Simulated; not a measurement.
## LaH3

Computed with an electronic-structure code (plane waves, PAW, 420 eV cutoff): PBE, scalar-relativistic, no spin polarisation, Γ-centred 12×12×12 mesh, 0.05 eV Gaussian smearing; PAW files: the program's generated set soft_2.

```yaml
crystal:
  lattice:
    - [-1.96836, 1.96836, 2.78612]
    - [1.96836, -1.96836, 2.78612]
    - [1.96836, 1.96836, -2.78612]
  atoms:
    - { symbol: H, position: [0.75000, 0.25000, 0.50000] }
    - { symbol: H, position: [0.25000, 0.75000, 0.50000] }
    - { symbol: H, position: [0.50000, 0.50000, 0.00000] }
    - { symbol: La, position: [0.00000, 0.00000, 0.00000] }
```

The chain of runs began from a structure of the Materials Project database, expanded in volume; all values here are this work's own. Such entries can be computed or ordered models and not known phases.

The geometry was relaxed with PBE and stays fixed; the gap of the first row includes a band path, the others are on their meshes. A negative pressure means that the level wants a smaller cell.

```
                       level            k-mesh  gap (eV)  P (GPa)  f electrons (Löwdin)  rough cost (core-min)
                         PBE          12×12×12     metal      0.0                  0.27                      –
                      r²SCAN  12×12×12, 500 eV      0.14      0.1                  0.25                    0.3
PBE with spin–orbit coupling          12×12×12     metal      0.0                  0.26                    1.1
```

**Question.** Give the gap and the pressure for LDA (12×12×12).

**Answer.** Gap zero (metallic), pressure -4.5 GPa; cost about 11 core-seconds.

**Question.** What do the gap and the pressure become under PBEsol (12×12×12)?

**Answer.** Gap zero (metallic), pressure -2.9 GPa; cost about 10 core-seconds.

**Reading the ladder.**

To first order a pressure P at this geometry moves the equilibrium volume by ΔV/V ≈ P/B0, with B0 = 79 GPa from PBE's equation of state: PBEsol −2.92/78.6 = −3.7 %, about 10.4 Å³/atom; LDA −4.51/78.6 = −5.7 %, about 10.2 Å³/atom (from 10.79). These are estimates, not relaxations.

The pressures rise from LDA over PBEsol to PBE. The gradient terms favour an uneven density and so weaken the binding; PBEsol's are smaller than PBE's, and LDA has none.

Gaps under 0.15 eV aren't resolved from a metal at this smearing.

A gap on the mesh alone may close between its points.

Pressures are a third of the stress tensor's trace; costs are rough, on shared cores (Intel(R) Xeon(R) Platinum 8259CL CPU @ 2.50GHz (Skylake/Cascade Lake)).

The metallic PBE result conflicts with the known semiconducting character of lanthanum trihydride. In the ionic picture, La³⁺ gives up its valence electrons to three hydride ions, leaving filled bands of mainly H 1s character below empty La 5d states. Semilocal functionals place these two sets too close together, so the band overlap is probably an artefact of underestimated charge-transfer energies rather than evidence of a partly filled La d band. The r²SCAN result leans towards separation but doesn't establish a gap.

Spin–orbit coupling leaves both the metallic result and the pressure unchanged, as expected when the states near the Fermi level derive largely from light hydrogen and from La 5d. The small f population, nearly the same in all three tabulated runs, fits a formally empty 4f shell, with the remainder probably reflecting hybridisation and projection tails. PBE and r²SCAN agree on the equilibrium volume despite their different treatment of the band edges, so agreement on the volume is no test of the electronic spectrum.
